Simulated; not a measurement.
# ZnSe with Br replacing Se, one structure, two calculations

Cell: a supercell of ZnSe (zinc blende type, F-43m) built from a COD entry, with the ions relaxed around the defect (PBE).

Space group F-43m (No. 216); a = 17.0028 Å.

| site | Wyckoff | site symmetry | x | y | z |
| --- | --- | --- | --- | --- | --- |
| Zn1 | 16e | .3m | 0.4090 | 0.0910 | 0.4090 |
| Zn3 | 24g | 2.mm | 0.7500 | 0.0839 | 0.7500 |
| Zn5 | 48h | ..m | 0.7515 | 0.9170 | 0.5830 |
| Zn14 | 4d | -43m | 0.7500 | 0.7500 | 0.7500 |
| Zn18 | 16e | .3m | 0.0833 | 0.5833 | 0.9167 |
| Br | 4a | -43m | 0.5000 | 0.0000 | 0.5000 |
| Se29 | 48h | ..m | 0.6672 | 0.9987 | 0.6672 |
| Se32 | 16e | .3m | 0.8332 | 0.8332 | 0.6668 |
| Se36 | 16e | .3m | 0.1666 | 0.6666 | 0.8334 |
| Se42 | 24f | 2.mm | 0.0000 | 0.6661 | 0.0000 |

One atom of each set is listed; the run and its k-mesh use a cell of 54 atoms with edges of 12.02, 12.02, 12.02 Å.

First run. Method: Kohn–Sham DFT, PBE, plane waves and PAW, scalar-relativistic, 420 eV cutoff, Γ-centred 2×2×2 k-points, Fermi–Dirac smearing 0.01 eV, cell charge +1.

```csv
site,V_zz (10²¹ V/m²),η
Zn1,8.27,0.00
Zn3,0.49,0.63
Zn5,-0.60,0.83
Br,0.00,–
Se29,2.61,0.10
Se32,-0.13,0.00
Se36,-0.39,0.00
Se42,0.53,0.33
```

Second run. The same atoms and settings, except that the functional is r2SCAN and the cutoff is 500 eV.

Task: Given the first result, estimate the second.

Result: 

```tsv
site	V_zz	η	change of V_zz
Zn1	8.49	0.00	+0.22
Zn3	0.50	0.63	+0.01
Zn5	-0.62	0.83	-0.02
Br	0.00	–	0.00
Se29	2.61	0.12	0.00
Se32	-0.13	0.00	0.00
Se36	-0.42	0.00	-0.03
Se42	0.51	0.31	-0.02
```

The largest change of V_zz is on Zn1, from 8.27 to 8.49. In per cent, |V_zz| changes by +3 on Zn, -4 to 0 on Se (all sites that start above 0.5). Other sites with |V_zz| of 0.02 or less aren't listed.

The defect repeats with the cell of 54 atoms, so it feels its images: sites between two images don't show the values beside a lone defect, and zeros or small values of η there can come from the images' arrangement. The relaxation keeps the site symmetry -43m of the start, so the impurity can't leave its site; a start off the site could end lower. A uniform background compensates the cell's charge.
For the second run: With these PAW files V_zz is typically within 2 to 3 % of all-electron values, but misses above 10 % occur on Zn.

Run times: of two timed runs behind this (inputs of 54 atoms), the shorter took 1.9 min of wall time and the longer 2 min, on 4 threads of Intel Xeon Platinum 8488C (Sapphire Rapids). Launch command: `dft run input.yaml --threads 4 --pin off --max-ram 8192MiB --backend cpu --events-out ev --progress --plain --runs-dir out`. The hosts were shared, so the times are rough. The program was a development build.
